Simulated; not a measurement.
Runs of the program on NaFeO2. It takes space group R-3m (No. 166, trigonal). The conventional cell has a = 3.018 Å, b = 3.018 Å, c = 16.011 Å, α = 90.00°, β = 90.00°, γ = 120.00°. Around Fe (site symmetry -3m) lie 6 O at 2.06 Å. Na (site symmetry -3m) is surrounded by 6 O at 2.35 Å. O (site symmetry 3m) has 3 Fe at 2.06 Å and 3 Na at 2.35 Å as nearest neighbours. The cell is a database's computed one.

```csv
task,level,potentials or basis,U,cell,cutoff (eV),basis error allowed,gap on the mesh (eV),pressure (GPa),moment (μB),largest force (eV/Å)
band structure,PBEsol,"all-electron LAPW, non-relativistic",-,as given,357,0.002 eV/atom,-,-0.2,4.76,0.05
relaxation of cell and atoms,PBEsol,"all-electron LAPW, scalar-relativistic",-,relaxed to 20 GPa,-,0.002 eV/atom,-,20.0,1.00,-
relaxation of cell and atoms,PBEsol,"all-electron LAPW, scalar-relativistic",-,relaxed to 5 GPa,-,0.002 eV/atom,-,5.0,4.50,-
band structure,PBEsol,"all-electron LAPW, inner shells corrected to Dirac's equation",-,as given,357,0.002 eV/atom,-,-0.7,4.79,0.10
band structure,PBEsol,"all-electron LAPW, scalar-relativistic",-,as given,357,0.002 eV/atom,-,-0.7,4.79,0.10
band structure,PBEsol,all-electron PAW datasets made for the crystal,-,as given,420,-,-,-0.7,4.79,0.10
relaxation of cell and atoms,PBEsol,"all-electron LAPW, scalar-relativistic",-,relaxed to 10 GPa,-,0.002 eV/atom,-,10.0,1.00,-
relaxation of cell and atoms,PBEsol,"all-electron LAPW, scalar-relativistic",-,relaxed to 30 GPa,-,0.002 eV/atom,-,30.0,1.00,-
density of states,PBEsol+U,"all-electron LAPW, scalar-relativistic",Fe d U = 4 eV,as given,357,0.002 eV/atom,1.31,(b),5.00,0.03
density of states,PBEsol+U,"all-electron LAPW, scalar-relativistic",Fe d U = 8 eV,as given,357,0.002 eV/atom,2.69,3.0,5.00,0.01
density of states,PBEsol+U,"all-electron LAPW, scalar-relativistic",Fe d U = 6 eV,as given,357,0.002 eV/atom,(a),2.3,5.00,0.02
relaxation of cell and atoms,PBEsol,"all-electron LAPW, scalar-relativistic",-,relaxed,-,0.002 eV/atom,-,0.0,4.75,-
```

Alike in all rows: spin collinear, ferromagnetic start; k mesh 10 × 10 × 10; smearing fermi-dirac 0.05 eV.

Task: Estimate the missing entries.

Result: (a) 2.03; (b) 1.6.

Caveats: a cell with one magnetic atom can't hold antiferromagnetic order, which such compounds often take; semilocal functionals often make such compounds metallic where correlation or magnetic order opens a gap, which also shifts bond lengths (some runs); the magnetic state may not be the lowest (some runs); U is the effective U less J, on atomic orbitals that reach past the spheres (some runs); the density of states is complete only up to the lowest level of the last band computed (some runs).

A k mesh can miss the band edges.

The runs don't all hold the same shells in valence.

Timing: 12 timed runs behind this (inputs of 4 atoms) needed 44 s to 4.2 min of wall time each (median 2 min), on 4 threads of various Arm Neoverse and Intel Xeon processors. Of these: PBEsol band structure (4 runs), 44 to 48 s each; PBEsol cell relaxation (5 runs), 95 s to 4.2 min each. Launch command: `dft run input.yaml --threads 4 --pin off --max-ram 12288MiB --backend cpu --events-out ev --progress --plain --runs-dir out`. This isn't a like-for-like benchmark. The hosts were shared, so the times are rough. The program was a development build.
